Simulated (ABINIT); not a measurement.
Crystal: ZnAg.

```
Ag Zn
1.0
     3.12138    0.00000    0.00000
     0.00000    3.12138    0.00000
     0.00000    0.00000    3.12138
Ag Zn
1 1
Direct
  0.00000 0.00000 0.00000
  0.50000 0.50000 0.50000
```

The cell isn't the ideal one: cell relaxed at zero pressure by an earlier run.

Base run:

```yaml
Program: ABINIT 10.8.3 (patched build)
Functional: PBEsol
Potentials_or_basis: PseudoDojo NC SR PBEsol v0.4.1 standard
Cutoff: 1143 eV
k_mesh: 12 × 12 × 12, shifted
Occupations: methfessel-paxton, width 0.136 eV
Spin: no spin polarisation
```

Its results: pressure -0.7 GPa.

The run is repeated on the same cell with these changes: k mesh from 12 × 12 × 12, shifted to 6 × 6 × 6; occupations from methfessel-paxton, width 0.136 eV to fermi-dirac, width 0.05 eV. What comes out?

Pressure -0.1 GPa.

Cost: of two timed runs behind this (inputs of 2 atoms), the shorter took 22 s of wall time and the longer 3.8 min, on one thread of Intel Xeon 6975P-C (Granite Rapids). Among them: PBEsol single point, 22 s. The hosts were shared, so the times are rough.
